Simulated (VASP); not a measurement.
YbPd under changes of volume

One of the cells (20.888 Å³/atom); the others are scaled copies at fixed shape and fractional positions:

```
Yb Pd
1.0
     3.46983    0.00000    0.00000
     0.00000    3.46983    0.00000
     0.00000    0.00000    3.46983
Yb Pd
1 1
Cartesian
  1.7349 1.7349 1.7349
  0.0000 0.0000 0.0000
```

| Property | Result |
| --- | --- |
| Program | VASP 6.6.1 |
| Functional | PBE |
| Potentials or basis | VASP PAW PBE potentials, release 64 (Yb, Pd) |
| Cutoff | 520 eV |
| k mesh | 8 × 8 × 8 |
| Occupations | fermi-dirac, width 0.05 eV |
| Spin | collinear spin, ferromagnetic start |
| Starting moments | [1.0, 0.0] μB |

```csv
volume (Å³/atom),energy over the lowest point (meV/atom),pressure (GPa)
19.250,?,?
19.659,44.02,8.0
20.069,26.33,5.7
20.888,5.14,2.3
21.297,0.75,0.8
21.707,0.00,-0.1
```

Task: What does the run at 19.250 Å³/atom give?

Result: Energy over the lowest point 67.21 meV/atom; pressure 10.3 GPa.

Worked out: A Birch-Murnaghan fit of order 3 (a polynomial in V^(-2/3)) to the other rows has its minimum at 21.59 Å³/atom with B0 = V·E''(V) = 70 GPa and B' = 4.0. It gives 67.02 meV/atom at 19.250 Å³/atom, against the run's 67.21, and -dE/dV = 10.1 GPa, against 10.3.

Energies are extrapolated to zero smearing.

Caveats: without U or exact exchange the f levels are misplaced, which can close gaps and shift moments and volumes.

Timing: 6 timed runs behind this (PBE equation of state; inputs of 2 atoms) took 2.3 to 3.2 min of wall time each (median 2.5 min), on one MPI rank of Intel Xeon Platinum 8488C (Sapphire Rapids). Launch command: `mpirun -np 1 vasp_std > vasp.out`. The hosts were shared with other jobs.
